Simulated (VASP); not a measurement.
H11Cl4O4 (a cell with a defect), 19 atoms in the cell. The cell holds a defect, 19 atoms: a = 6.528 Å, b = 6.528 Å, c = 6.528 Å, α = 94.19°, β = 94.19°, γ = 94.19°. 

| Item | Value |
| --- | --- |
| Program | VASP 6.6.1 |
| Task | single point |
| Functional | PBE |
| Potentials or basis | VASP PAW PBE potentials, release 64 (H, Cl, O) |
| Cutoff | 520 eV |
| k mesh | 2 × 2 × 2 |
| Occupations | fermi-dirac, width 0.05 eV |
| Spin | no spin polarisation |
| Dipole correction | no |
| Charge | -1 |
| Further INCAR settings | LREAL = Auto; ALGO = Fast; EDIFF = 1e-07; NBANDS = 46; NELECT = 64.0 |

Potentials or basis: VASP PAW PBE potentials, release 64 (H, Cl, O).

Command:

```sh
$ cat potpaw_PBE.64/H/POTCAR potpaw_PBE.64/Cl/POTCAR potpaw_PBE.64/O/POTCAR > POTCAR
$ mpirun -np 1 vasp_std > vasp.out
```

Hardware: 1 thread of Intel(R) Xeon(R) Platinum 8559C (Emerald Rapids), with other jobs on the host.

Question: How long does it take, and how much memory?

Answer: Run time: 100 s on 1 thread of Intel(R) Xeon(R) Platinum 8559C (Emerald Rapids), on a shared host, peak memory 0.37 GiB. Counts: scf iterations 18, k points 8.
